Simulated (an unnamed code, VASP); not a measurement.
# EuO, level by level in two programs

```
Eu O
1.0
     0.00000    2.62239    2.62239
     2.62239    0.00000    2.62239
     2.62239    2.62239    0.00000
Eu O
1 1
Direct
  0.00000 0.00000 0.00000
  0.50000 0.50000 0.50000
```

Change from the starting cell: volume scaled by 1.06.

Single points on this cell with VASP 6.6.1 and the unnamed code. Each row is one pair of runs. Alike in all rows: spin: collinear, ferromagnetic start; k mesh: 9 × 9 × 9; smearing: fermi-dirac, width 0.05 eV; VASP's potentials, cutoff: VASP PAW PBE potentials, release 64 (Eu, O), 520 eV.

```csv
level,"unnamed code's potentials, cutoff","gap on the k mesh at the Fermi level (eV), VASP","gap on the k mesh at the Fermi level (eV), the unnamed code","pressure (GPa), VASP","pressure (GPa), the unnamed code","net moment per atom (μB), VASP","net moment per atom (μB), the unnamed code"
PBE,"unnamed-code PAW, 420 eV",none,none,-8.3,-8.0,3.49,3.50
PBE,"SSSP precision PAW, 1020 eV",none,none,-8.3,-8.2,3.49,3.49
PBEsol,"unnamed-code PAW, 420 eV",none,none,-12.7,-12.4,3.49,3.49
```

Pressure (GPa): the two programs differ by at most 0.31; net moment per atom (μB): the two programs differ by at most 0.002.

A gap of «none» marks a metal or a gap that the smearing closes.

Caveats: spin-orbit coupling is left out, which moves the levels of the heavy elements (some rows); a cell with one magnetic atom can't hold antiferromagnetic order, which such compounds often take (some rows); without U or exact exchange the f levels are misplaced, which can close gaps and shift moments and volumes (some rows); the PAW data sets were made with another functional, which shifts forces and pressure a little (VASP); the pressure holds a Pulay correction of +0.4 GPa for the finite cutoff (unnamed code); the PAW data sets come from PBE, with cores solved anew for the run's functional, which leaves a small shift of forces and pressure (unnamed code).

Wall times: PBE single point in the unnamed code (2 runs), 2.7 to 5.3 s each on 1 to 2 threads; PBEsol single point in the unnamed code, 7.3 s on one thread. They ran on various AMD EPYC and Intel Xeon processors. The hosts were shared, and the unnamed code was a development build.
